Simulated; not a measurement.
# Settings compared: CdPdF6

The input file (plane waves):

```yaml
crystal:
  lattice:
    - [5.120119, 0.0, 0.0]
    - [-2.560059, 4.434154, 0.0]
    - [-2.560059, 1.478051, 4.834551]
  atoms:
    - { symbol: F, position: [0.25, 0.083, 0.751] }
    - { symbol: F, position: [0.917, 0.416, 0.751] }
    - { symbol: F, position: [0.584, 0.75, 0.751] }
    - { symbol: F, position: [0.75, 0.917, 0.249] }
    - { symbol: F, position: [0.083, 0.584, 0.249] }
    - { symbol: F, position: [0.416, 0.25, 0.249] }
    - { symbol: Cd, position: [0.5, 0.5, 0.5] }
    - { symbol: Pd, position: [0.0, 0.0, 0.0] }
  symmetry: { tolerance: 0.0003 }
kpoints:
  mp_grid: { grid: [4, 4, 4], shift: [0, 0, 0] }
magnetization:
  spin_polarized: false
scf:
  occupations: { method: fermi_dirac }
hamiltonian:
  pseudopotentials: { kind: paw }
  xc: pbesol
basis:
  ecutwfc: 420
output:
  forces: true
  stress: true
  eigenvalues: true
```

Launch command:

```bash
dft run input.yaml --threads 1 --pin off --max-ram 2560MiB --backend cpu --events-out ev --progress --plain --runs-dir out
```

Origin of the cell: a database entry, scaled a little.

The smearing width isn't typed, so it takes its default of 0.1 eV.

Output of this run (shortened):

```
SCF iter   1: F=—  HF=-19888.216838 eV  Δρ=1.58e-2  dr2=1.86e-1  defer=7
SCF iter   2: F=—  HF=-19888.181310 eV  Δρ=8.26e-3  dr2=7.85e-2  defer=17
SCF iter   3: F=—  HF=-19888.172055 eV  Δρ=2.42e-3  dr2=6.01e-3  defer=3
SCF iter   4: F=—  HF=-19888.171354 eV  Δρ=8.42e-4  dr2=5.34e-4  defer=3
SCF iter   5: F=—  HF=-19888.171415 eV  Δρ=2.32e-4  dr2=4.38e-5  defer=3
SCF iter   6: F=—  HF=-19888.171437 eV  Δρ=5.66e-5  dr2=3.05e-6  defer=3
SCF iter   7: F=—  HF=-19888.171442 eV  Δρ=1.10e-5  dr2=1.28e-7  defer=3
SCF iter   8: F=-19888.171442 eV  HF=-19888.171442 eV  Δρ=2.76e-6  dr2=8.69e-9
SCF 1 converged in 8 iterations: F = -19888.171442 eV  dr2 = 8.69e-9
SCF converged after 8 iterations
Free energy (F): -19888.171442 eV
Harris-Foulkes:  -19888.171442 eV  (|F-HF|=1.44e-8)
Internal energy: -19888.159226 eV  (E = F + TS)
E sigma→0 (E₀):  -19888.165334 eV
Entropy (-TS):   -0.012216 eV (-1.527 meV/atom)
Fermi energy:    3.968283 eV
--- Per-component energies (eV) ---
  E_band       = -1145.907409
  E_kinetic    = 2229.962547
  E_local      = -10096.543023  (includes V_loc(G=0)·N_el)
  E_nonlocal   = 701.797359
  E_hartree    = 4151.841048
  E_xc         = -804.850925
  E_vxc        = -1027.236215  (∫ρ·V_xc dr)
  E_paw        = -8856.462958  (= ΣΔE_a)
  E_vpaw       = -1257.579289  (= ΣTr[D̂ρ^β])
  E_aug_tail   = 0.012016  (compensation charges beyond the density's cutoff)
  E_ewald      = -7214.814430
  E_core_change = 0.899140  (= ΣΔE_core)
  E_smearing   = -0.012216  (= −TS)
  Σ components = -19888.171442   (vs F -19888.171442, Δ=0.00e0)
--- Forces (eV/Å), atoms counted from 1 ---
  atom   1  F     -1.951246    -0.549199     1.539525
  atom   2  F      1.451243    -1.415230     1.539525
  atom   3  F      0.500003     1.964428     1.539525
  atom   4  F      1.951246     0.549199    -1.539525
  atom   5  F     -1.451243     1.415230    -1.539525
  atom   6  F     -0.500003    -1.964428    -1.539525
  atom   7  Cd     0.000000     0.000000     0.000000
  atom   8  Pd     0.000000     0.000000     0.000000
  max |Σ_I F_I| component: 2.22e-16 eV/Å
--- Stress (GPa, compression-positive) ---
       -5.647580      -0.000000       0.000000
        0.000000      -5.647580      -0.000000
        0.000000      -0.000000      -4.945935
  P = ⅓ Tr σ = -5.4137 GPa (-54.137 kbar)
```

The same input was run again with these changes:

1. `basis.xc_grid` default → 4; `kpoints.mp_grid.grid` [4, 4, 4] → [3, 3, 3]
2. `scf.eigensolver.kind` default → davidson
3. `basis.xc_grid` default → 2
4. `scf.occupations.width` default → 0.3; `kpoints.mp_grid.grid` [4, 4, 4] → [1, 1, 1]

```
 run        end  SCF iterations  P (GPa)  max force component (eV/Å)  gap on mesh (eV)  moment (μB)  ΔE(σ→0) (meV/atom)
base  converged               8    -5.41                       1.964              0.92            –                   0
   1  converged               8    -5.44                       1.956              0.98            –               -0.46
   2  converged               8    -5.41                       1.964              0.92            –                0.00
   3  converged               8    -5.41                       1.964              0.92            –                0.00
   4  converged               7    -5.18                       1.681                 –            –               -0.79
```

Energies are compared only where functional, datasets, charge and starting cell are the same.

Not properties of the system: run 4 (too coarse or loose: `scf.occupations.width` = 0.3, `kpoints.mp_grid.grid` = [1, 1, 1]).

Run 4: the k mesh is coarse if the cell is a metal; wide smearing.

Time of the base run: 3 s on 1 thread of Intel(R) Xeon(R) Platinum 8488C (Sapphire Rapids), on a shared host, peak memory 0.53 GiB, from the program's own first density.
